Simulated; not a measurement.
# Pb: the effect of functional

Crystal: Pb.

```xyz
1
Lattice="-1.9664 1.9664 1.9664 1.9664 -1.9664 1.9664 1.9664 1.9664 -1.9664" Properties=species:S:1:pos:R:3 pbc="T T T"
Pb    0.0000    0.0000    0.0000
```

This isn't the form of Pb at room conditions, which is fcc.

The cell isn't the ideal one: volume scaled by 0.98.

Alike in all runs:

- Program: an electronic-structure code
- Task: single point
- Potentials or basis: all-electron LAPW, scalar-relativistic
- Cutoff: 166 eV (chosen from the basis error)
- Basis error allowed: 0.001 eV/atom
- k mesh: 9 × 9 × 9
- Occupations: fermi-dirac, width 0.05 eV
- Spin: no spin polarisation

One run gave: pressure -1.1 GPa. Which functional did it use?
A. LDA
B. PBEsol
C. r2SCAN

B.

| functional | pressure (GPa) |
| --- | --- |
| LDA | -2.7 |
| PBEsol | -1.1 |
| r2SCAN | 0.5 |

Runs at the PBE level aren't shown here.

Wall time of the runs: LDA single point, 3 s; PBEsol single point, 3 s; r2SCAN single point, 4.6 s. They ran on one thread of Arm Neoverse V2. The times give a sense of scale, and aren't a controlled comparison. The hosts were shared, so the times are rough. The program was a development build.
